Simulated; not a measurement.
# Mn3AgN (P4/mmm): relaxation of the atoms with PBE

Aim: the relaxation of the atoms of Mn3AgN with PBE.

Everything below comes from runs of the program. Logs are shortened: lines on timing, memory, paths and dates and some standing lists are left out, and cuts for length are marked.

## (1) The cell of the first run

The structure is tetragonal, space group P4/mmm (No. 123). Conventional cell: a = 4.019 Å, b = 4.019 Å, c = 4.180 Å, α = 90.00°, β = 90.00°, γ = 90.00°. Around Ag (site symmetry 4/mmm) lie 12 Mn at 2.84 to 2.90 Å. Mn (site symmetry mmm) is surrounded by 2 N at 2.01 Å. Mn (site symmetry 4/mmm) has 2 N at 2.09 Å as nearest neighbours. N (site symmetry 4/mmm) is surrounded by 6 Mn at 2.01 to 2.09 Å.

## (2) Relaxation of the atoms, PBE, collinear spin, ferromagnetic start (strained by +4 %)

File input.yaml:

```yaml
crystal:
  lattice:
    - [4.18028, 0.0, 0.0]
    - [0.0, 4.0195, 0.0]
    - [0.0, 0.0, 4.0195]
  atoms:
    - { symbol: Ag, position: [0.0, 0.0, 0.0] }
    - { symbol: Mn, position: [0.5, 0.5, 0.0], spin: 4.0 }
    - { symbol: Mn, position: [0.5, 0.0, 0.5], spin: 4.0 }
    - { symbol: Mn, position: [0.0, 0.5, 0.5], spin: 4.0 }
    - { symbol: "N", position: [0.5, 0.5, 0.5] }
hamiltonian:
  xc: pbe
  pseudopotentials: { kind: paw }
magnetization:
  spin_polarized: true
kpoints:
  mp_grid: { grid: [5, 5, 5] }
scf:
  occupations: { method: fermi_dirac, width: 0.05 }
output:
  forces: true
  stress: true
  eigenvalues: true
relax:
  f_tol: 0.01
  max_steps: 40
```

Potentials or basis: built-in PAW.

Run with:

```
dft run input.yaml --threads 2 --pin off --max-ram 5632MiB --backend cpu --events-out ev --progress --plain --runs-dir out
```

Standard output:

```text
Warning: output.stress: scf.convergence.dr2_threshold = 1e-7 eV (the SCF's general default) is looser than the 5e-10 eV advised for a printed stress (1e-10 eV for each atom of the cell: 5). What an SCF threshold leaves in a stress goes as its square root, and in the free energy as the threshold itself, and one threshold admits the most on a small cell: of the crystals measured, under no hybrid functional and no lock of the moments, on runs that ended without the residual-converged pass, on stresses that held no estimate of that error, the worst erred by over 100 MPa in a component at 1e-7 eV an atom and by under 5 at 1e-10. Every solve of this run answers to scf.convergence.dr2_threshold, and the tensor of one is reported: a single SCF on the reported geometry and on this run's grids (its basis.xc_grid and basis.ecutrho_ratio typed), with scf.convergence.dr2_threshold at 5e-10 eV or tighter, prints it and tightens no other solve. Else set scf.convergence.dr2_threshold to 5e-10 eV or tighter. The threshold is an SCF's pass mark: one that does not reach it within its budget of iterations ends unconverged, or closes short of it on a stop that the run arms, and scf.convergence.dr2_threshold's page says what that costs each kind of run
Warning: RAYON_NUM_THREADS=2 ignored (pool sized by the plan → 2); use --threads N
Engine: dft, aarch64-unknown-linux-gnu
Pseudopotentials: kind: paw
Pseudopotential: Ag, paw, valence charge 19, recommended cutoff 420 eV (normal), Ag.paw
Pseudopotential: Mn, paw, valence charge 15, recommended cutoff 420 eV (normal), Mn.paw
Pseudopotential: N, paw, valence charge 5, recommended cutoff 420 eV (normal), N.paw
Functional definition: PBE
  parameter kappa = 0.804
  parameter beta = 0.06672455060314922
  exchange = pbe_x(kappa = kappa, mu = beta*pi^2/3)
  correlation = pbe_c(beta = beta)
Crystal: 5 atoms, lattice volume = 67.538 Å³
Basis set: ecut = 420 eV, 1325 PW (Γ), exchange–correlation on 60×54×54 points (8 copies of the dense FFT grid, shifted against one another)
Bands: 49, of which v1, the nominal top of the filled ones, is band 35 counted from 1 (34 counted from 0)
Symmetry: 16 space group operations
Space group: P4/mmm (ITA 123), of the structure as read, at distance tolerance 4.1e-5 Å
Magnetic group: BNS 123.339 (UNI 999), of the structure as read, at distance tolerance 4.1e-5 Å
k-points: 18 of 125
Non-local potential: Ag, projectors of the file, l = 0: 3, l = 1: 2, l = 2: 2, l = 3: 1
Non-local potential: Mn, projectors of the file, l = 0: 3, l = 1: 2, l = 2: 3, l = 3: 1
Non-local potential: N, projectors of the file, l = 0: 2, l = 1: 2, l = 2: 1
PAW form: soft (Blöchl's): semilocal exchange-correlation on the pseudo side does not see the compensation charge
PAW one-centre angular grid: Ag, 590 points (default); XC on 64 Gauss nodes
PAW one-centre angular grid: Mn, 590 points (default); XC on 64 Gauss nodes
PAW one-centre angular grid: N, 110 points (default); XC on 64 Gauss nodes
Initial density: superposition of atomic densities (chi_scale 0.1, normalization cell, long waves kept (reshape's long-wave potential 0.03 eV rms))
Starting moments: Σ|m| = 12 μB on 3 of 5 sites
Initial wavefunctions: pseudopotential atomic-orbital guess
Functional: x = pbe(κ = 0.804, μ = 0.2195149727645171), c = pbe(β = 0.06672455060314922)
iter 1 solved again at ethr=2.66e-3 eV; its pass at ethr=3.10e-3 eV (dr2=1.84e0 eV) is discarded
SCF iter   1: F=—  HF=-19669.463298 eV  |F-HF|=—  |Δ(HF+E_count)|=         —  Δρ=3.37e-2 (↑3.37e-2 ↓3.34e-2)  dr2=1.84e0  dr2_m=2.20e-1  M=10.812 μB ∫|m|=11.382 μB  β_m=0.30  ethr=2.66e-3  ⟨swp⟩=1.2  Hψ=7568  notcnv=0
Mixer restart at iter 1: flushing history
preconditioner: auto → Kerker (q_TF=auto, 2.738 Å⁻¹)  [metal: Δε(μ)=0.047 eV  Ē_g=8.804 eV  σ=0.050 eV  W_gap=0.23  n_scr=26 (ndim 8)  ℏωp=27.5 eV  f_vac=0.000  D(μ)=1.92/eV (n_scr^D=18)]
spin=Collinear: Kerker preconditioning applied to the charge; magnetization (m = ρ↑ − ρ↓) channel mixes plain (no charge-response kernel on spin).
SCF iter   2: F=—  HF=-19670.096174 eV  |F-HF|=—  |Δ(HF+E_count)|=   6.33e-1  Δρ=2.28e-2 (↑2.17e-2 ↓2.28e-2)  dr2=6.65e-1  dr2_m=1.21e-1  M=10.677 μB ∫|m|=11.301 μB  β_m=0.52  ethr=2.66e-3  ⟨swp⟩=2.0  Hψ=2269  notcnv=0
SCF iter   3: F=—  HF=-19671.083229 eV  |F-HF|=—  |Δ(HF+E_count)|=   9.87e-1  Δρ=1.27e-2 (↑7.78e-3 ↓1.27e-2)  dr2=1.07e-1  dr2_m=4.62e-2  M=10.353 μB ∫|m|=11.070 μB  β_m=0.76  ethr=9.64e-4  ⟨swp⟩=2.4  Hψ=2995  notcnv=0  defer=150
SCF iter   4: F=—  HF=-19671.227881 eV  |F-HF|=—  |Δ(HF+E_count)|=         —  Δρ=7.45e-3 (↑7.45e-3 ↓5.39e-3)  dr2=2.95e-2  dr2_m=1.77e-2  M=10.085 μB ∫|m|=10.794 μB  β_m=0.76  ethr=1.56e-4  ⟨swp⟩=2.6  Hψ=2856  notcnv=0  defer=150
Mixer restart at iter 4: flushing history
SCF iter   5: F=—  HF=-19671.228171 eV  |F-HF|=—  |Δ(HF+E_count)|=   2.89e-4  Δρ=3.25e-3 (↑3.25e-3 ↓1.55e-3)  dr2=6.76e-3  dr2_m=2.26e-3  M=10.093 μB ∫|m|=10.793 μB  β_m=0.79  ethr=4.27e-5  ⟨swp⟩=2.1  Hψ=3366  notcnv=0  defer=153
SCF iter   6: F=—  HF=-19671.228950 eV  |F-HF|=—  |Δ(HF+E_count)|=   7.79e-4  Δρ=2.25e-3 (↑2.25e-3 ↓9.33e-4)  dr2=4.77e-3  dr2_m=4.10e-4  M=10.093 μB ∫|m|=10.785 μB  β_m=0.69  ethr=9.80e-6  ⟨swp⟩=2.0  Hψ=3254  notcnv=0  defer=153
SCF iter   7: F=—  HF=-19671.228378 eV  |F-HF|=—  |Δ(HF+E_count)|=   5.72e-4  Δρ=4.12e-4 (↑3.85e-4 ↓4.12e-4)  dr2=2.73e-4  dr2_m=8.86e-6  M=10.096 μB ∫|m|=10.787 μB  β_m=0.85  ethr=6.92e-6  ⟨swp⟩=2.0  Hψ=3079  notcnv=0  defer=153
SCF iter   8: F=—  HF=-19671.228532 eV  |F-HF|=—  |Δ(HF+E_count)|=   1.54e-4  Δρ=3.31e-4 (↑3.31e-4 ↓1.85e-4)  dr2=7.06e-5  dr2_m=2.39e-5  M=10.099 μB ∫|m|=10.790 μB  β_m=0.78  ethr=3.96e-7  ⟨swp⟩=2.0  Hψ=2706  notcnv=0  defer=153
SCF iter   9: F=—  HF=-19671.228177 eV  |F-HF|=—  |Δ(HF+E_count)|=   3.55e-4  Δρ=9.27e-5 (↑9.27e-5 ↓7.89e-5)  dr2=1.14e-5  dr2_m=1.41e-6  M=10.098 μB ∫|m|=10.789 μB  β_m=0.87  ethr=1.02e-7  ⟨swp⟩=2.0  Hψ=2871  notcnv=0  defer=153
SCF iter  10: F=—  HF=-19671.228177 eV  |F-HF|=—  |Δ(HF+E_count)|=   5.54e-7  Δρ=6.39e-5 (↑6.39e-5 ↓3.66e-5)  dr2=4.09e-6  dr2_m=2.44e-7  M=10.099 μB ∫|m|=10.789 μB  β_m=0.75  ethr=1.65e-8  ⟨swp⟩=2.0  Hψ=2961  notcnv=0  defer=153
SCF iter  11: F=—  HF=-19671.228177 eV  |F-HF|=—  |Δ(HF+E_count)|=   7.04e-7  Δρ=2.15e-5 (↑2.05e-5 ↓2.15e-5)  dr2=9.55e-7  dr2_m=6.82e-9  M=10.099 μB ∫|m|=10.789 μB  β_m=0.88  ethr=5.93e-9  ⟨swp⟩=2.1  Hψ=2386  notcnv=0  defer=153
SCF iter  12: F=—  HF=-19671.228177 eV  |F-HF|=—  |Δ(HF+E_count)|=   2.29e-7  Δρ=7.54e-6 (↑7.54e-6 ↓7.16e-6)  dr2=1.37e-7  dr2_m=5.75e-9  M=10.099 μB ∫|m|=10.789 μB  β_m=0.94  ethr=1.38e-9  ⟨swp⟩=1.6  Hψ=2002  notcnv=0  defer=153
SCF iter  13: F=—  HF=-19671.228177 eV  |F-HF|=—  |Δ(HF+E_count)|=   2.99e-9  Δρ=2.40e-6 (↑2.40e-6 ↓1.89e-6)  dr2=9.70e-9  dr2_m=5.58e-10  M=10.099 μB ∫|m|=10.789 μB  β_m=0.97  ethr=1.98e-10  ⟨swp⟩=1.9  Hψ=2175  notcnv=0  defer=153
SCF iter  14: F=-19671.228177 eV  HF=-19671.228177 eV  |F-HF|=2.26e-9  |Δ(HF+E_count)|=  2.26e-10  Δρ=1.18e-6 (↑1.02e-6 ↓1.18e-6)  dr2=2.74e-9  dr2_m=7.19e-11  M=10.099 μB ∫|m|=10.789 μB  ethr=1.41e-11  ⟨swp⟩=7.2  Hψ=6271  notcnv=0
SCF 1 converged in 14 iterations: F = -19671.228177 eV  dr2 = 2.74e-9
relax step   1: F+E_penalty+E_count = -19671.22817678 eV  Δ(F+E_penalty+E_count) = +0.000e0 eV  max|allowed force component| = 6.626e-29 eV/Å  Δτ_max = 0.0000 Å  (14 SCF iters, accepted)
WARN: an SCF from ferrimagnetic starting moments (0.00, -4.00, 4.00, 4.00, 0.00 Bohr magnetons, atom by atom) was not made, by what the run has read of turns of its moments that order reads lower: the deck asks for what bars it, or types moments that do (magnetization.spin_polarized, in the input reference, names some of the keys), or the run goes by scf.lower_state_search: light, the default, which as a rule tries one only behind a close that has lost an order of both signs, or on which an open d or half-filled 4f shell of a PAW file has lost a moment that was set nearer to Hund's than to what is left; or, under a Hubbard U, one that names an f shell that the input leaves bare beside given moments, or a larger moment for a shell of low spin that is given one. standard, with a start from the atoms, tries one behind each close (in a relaxation, ahead of its steps or at their end). To set out from that order, type those moments (crystal.atoms[].spin; where shells were raised to Hund's moment, beside crystal.symmetry.detect: false) under scf.lower_state_search: light. The bands of the close that named these starting moments, or of the one ahead of a search that led to it (under cold or Methfessel-Paxton smearing those of the Gaussian ahead of it) read a cost of -219.05 meV for the turn to them, carried on from a small turn (-219.05 by the pairs of d shells alone)
SCF converged after 14 iterations
Magnetization: 10.0987 μB (39.5494 up, 29.4506 down)
Absolute magnetization: 10.7897 μB (∫|ρ↑−ρ↓|, with the PAW one-centre terms)
Spin contamination: 0.2359 ħ² per cell (⟨S²⟩ above its minimum at these occupations)
Per-site moments (μB) at R_I (Å): [(0.040744045073265726, 1.1724139791289727), (2.9274541557338054, 0.8290218749999999), (2.927454155733806, 0.8290218749999999), (3.1310747731642214, 0.8621827499999998), (-0.08147763085542406, 0.8290218749999999)]
Free energy (F): -19671.228177 eV
Harris-Foulkes:  -19671.228177 eV  (|F-HF|=2.26e-9)
Internal energy: -19671.210410 eV  (E = F + TS)
E sigma→0 (E₀):  -19671.219293 eV
Entropy (-TS):   -0.017767 eV (-3.553 meV/atom)
Fermi energy:    15.020596 eV
--- Per-component energies (eV) ---
  E_band       = -966.991331
  E_kinetic    = 1560.429363
  E_local      = -8205.343171  (includes V_loc(G=0)·N_el)
  E_nonlocal   = 863.440092
  E_hartree    = 3446.840655
  E_xc         = -581.558095
  E_vxc        = -741.922731  (∫ρ·V_xc dr)
  E_paw        = -7936.694191  (= ΣΔE_a)
  E_vpaw       = -1337.278531  (= ΣTr[D̂ρ^β])
  E_aug_tail   = 0.000377  (compensation charges beyond the density's cutoff)
  E_ewald      = -8818.325439
  E_smearing   = -0.017767  (= −TS)
  E_closure    = -0.000000  (closes the sum)
  Σ components = -19671.228177   (vs F -19671.228177, Δ=0.00e0)
--- Forces (eV/Å), atoms counted from 1 ---
  atom   1  Ag    -0.00000000    -0.00000000    -0.00000000
  atom   2  Mn     0.00000000     0.00000000     0.00000000
  atom   3  Mn     0.00000000    -0.00000000     0.00000000
  atom   4  Mn     0.00000000     0.00000000     0.00000000
  atom   5  N     -0.00000000     0.00000000     0.00000000
  max |Σ_I F_I| component: 6.31e-29 eV/Å
--- Stress (GPa, compression-positive) ---
      -10.560078       0.000000       0.000000
        0.000000      -5.777829      -0.000000
        0.000000      -0.000000      -5.777829
  P = ⅓ Tr σ = -7.3719 GPa (-73.719 kbar)
--- Band table (eV; the first three rows and the last of 36) ---
  k-point 0 ↑: bands = ["-77.2501", "-65.8979", "-65.8282", "-65.8113", "-40.6990", "-40.6990", "-40.6932", "-34.7104", "-34.6580", "-34.6580", "-34.5926", "-34.5926", "-34.5624", "-34.5578", "-34.5219", "-34.5219", "-1.1571", "8.5619", "9.5036", "9.5207", "9.8992", "9.9222", "9.9222", "10.5748", "10.7494", "10.7494", "11.8234", "11.9287", "11.9287", "12.6296", "12.7848", "13.5600", "13.6770", "13.7554", "13.7554", "13.7963", "13.9661", "14.0524", "14.0524", "14.2285", "16.3045", "18.6583", "19.0986", "19.0986", "20.8933", "21.4535", "24.8752", "25.1965", "25.1965"]
  k-point 1 ↑: bands = ["-77.2501", "-65.8976", "-65.8268", "-65.8130", "-40.6992", "-40.6989", "-40.6931", "-34.7068", "-34.6545", "-34.6498", "-34.5931", "-34.5885", "-34.5646", "-34.5592", "-34.5315", "-34.5296", "-1.0129", "8.6624", "9.6266", "9.6426", "9.7040", "9.7782", "10.0009", "10.0681", "10.7014", "10.7353", "11.8391", "12.0309", "12.0323", "12.5728", "12.7599", "13.5345", "13.5404", "13.5444", "13.7406", "13.7467", "13.8313", "14.0516", "14.1402", "14.2740", "16.5655", "17.8224", "19.1447", "19.6217", "21.0887", "22.8610", "24.0993", "24.3217", "24.7098"]
  k-point 2 ↑: bands = ["-77.2500", "-65.8971", "-65.8227", "-65.8174", "-40.6995", "-40.6987", "-40.6930", "-34.7006", "-34.6492", "-34.6324", "-34.5941", "-34.5755", "-34.5701", "-34.5600", "-34.5510", "-34.5482", "-0.7582", "8.0794", "9.4397", "9.5769", "9.8598", "9.9892", "10.1486", "10.4301", "10.8727", "10.9186", "11.6719", "11.9023", "12.0000", "12.1085", "12.9642", "13.1115", "13.2608", "13.3165", "13.4296", "13.5617", "13.7185", "14.0504", "14.3349", "14.3822", "16.3799", "17.6727", "19.9931", "20.5640", "21.3974", "22.6566", "23.3994", "23.8083", "24.8252"]
  k-point 17 ↓: bands = ["-77.1110", "-62.2185", "-62.2166", "-62.1223", "-40.5647", "-40.5647", "-40.5556", "-31.4068", "-31.2465", "-31.1374", "-30.9633", "-30.9345", "-30.9328", "-30.8554", "-30.8232", "-30.8227", "-0.0783", "8.4774", "8.5007", "8.5655", "10.3926", "10.5110", "10.5262", "10.6250", "10.6839", "11.9202", "14.0634", "14.3845", "14.3932", "15.6027", "15.6756", "15.8550", "15.8891", "15.9272", "16.1358", "16.8880", "16.9094", "17.5867", "17.7349", "17.7456", "18.8036", "18.8330", "18.9713", "20.7462", "22.1967", "23.4895", "23.8472", "25.5372", "29.5510"]
--- Relaxed structure (1 steps of the walk, 1 accepted, 0 SCFs on fresh bases) ---
  F+E_penalty+E_count = -19671.22817678 eV   max|allowed force component| = 6.626e-29 eV/Å
  atoms:
    - { symbol: Ag, position: [0.0, 0.0, 0.0] }
    - { symbol: Mn, position: [0.49999999999999994, 0.5, 0.0] }
    - { symbol: Mn, position: [0.49999999999999994, 0.0, 0.5] }
    - { symbol: Mn, position: [0.0, 0.5, 0.5] }
    - { symbol: N, position: [0.49999999999999994, 0.5, 0.5] }
```

It took 7.3 s on 2 threads of Arm Neoverse V1, shared host; peak memory 0.42 GiB.

Results:

* Free energy: -19671.2282 eV
* Pressure after relaxing: -7.4 GPa
* Band gap on the k mesh: none (metal or under the smearing width)
* Net moment: 10.10 μB per cell
* Absolute moment: 10.79 μB per cell
* Site moments: Ag +0.04; Mn +2.93, +3.13; N -0.08 μB

Stress tensor (GPa, compression positive):
```
-10.56   0.00   0.00
  0.00  -5.78   0.00
  0.00   0.00  -5.78
```

Final structure:
```xyz
5
Lattice="4.1803 0.0000 0.0000 0.0000 4.0195 0.0000 0.0000 0.0000 4.0195" Properties=species:S:1:pos:R:3 pbc="T T T"
Ag    0.0000    0.0000    0.0000
Mn    2.0901    2.0097    0.0000
Mn    2.0901    0.0000    2.0097
Mn    0.0000    2.0097    2.0097
N     2.0901    2.0097    2.0097
```

Caveat: the magnetic or orbital state may not be the lowest; the relaxation stopped at its first step, so nothing moved; only a ferromagnetic start was run, and an antiferromagnetic order may lie lower in energy; the thresholds are loose for stress.
